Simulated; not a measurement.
**Ga$_{2}$AsP under pressure: fit and missing row**

Ga$_{2}$AsP, R3m, a = 3.930 Å, c = 19.262 Å. The structure is a Materials Project entry; whether it is the stable form wasn't checked. The program: r2SCAN, PAW, 500 eV, Γ-centred 12×12×12 mesh on 4 atoms, Gaussian smearing 0.02 eV; no spin polarisation. Cell and atoms are relaxed at each pressure, and no other structure is tried, so the rows at high pressure may lie past a change of phase.

```
V (Å³/atom) P (GPa)
          ?    39.99
     18.074    20.00
     19.410    10.02
     20.304     5.02
     20.975     1.94
     21.466     0.00
     22.047    -2.00
```

**Question.** Take V0 = 21.466 Å³/atom, fit the third-order Birch–Murnaghan form to the other rows, and predict the missing volume.

**Answer.** With the Eulerian strain f = ½[(V0/V)^(2/3) − 1] and y = P/[3f(1 + 2f)^(5/2)], the form is the line y = B0 + 1.5 B0 (B0′ − 4) f. Rows (f, y): 0.06075, 82.4; 0.03471, 81.4; 0.01890, 80.7; 0.00777, 80.1; -0.00882, 79.0. Means f = 0.02266, y = 80.720; Σ(Δf)² = 0.002823, ΣΔfΔy = 0.1356; the slope is their ratio. y = 79.63 + 48.05 f GPa, so B0 = 79.6 GPa and B0′ = 4 + 2 × (48.05)/(3 × 79.63) = 4.40. P = 39.99 GPa is met at f = 0.10006 (y = 84.44), so V = V0 (1 + 2f)^(−3/2) = 16.327 Å³/atom. The run gave 16.298 Å³/atom, so the fit is 0.029 Å³/atom too high, 0.5 % of the span of the series, against an rms of 0.002 Å³/atom on the fitted rows. The row lies outside the fitted range. A fourth-order term fitted to the same rows gives P = 39.76 GPa at this row's volume (the line 40.42, the run 39.99), which recovers part of the miss.

Cost: 10 of the runs behind this (inputs of 4 atoms) took 48 s to 2.7 min of wall time each (median 1.9 min), on one thread of Intel Xeon 6975P-C (Granite Rapids). Of these: r2SCAN cell relaxation, 2.6 min. Launch command: `dft run input.yaml --threads 1 --pin off --max-ram 2560MiB --backend cpu --events-out ev --progress --plain --runs-dir out`. The hosts were shared, and the program was a development build.
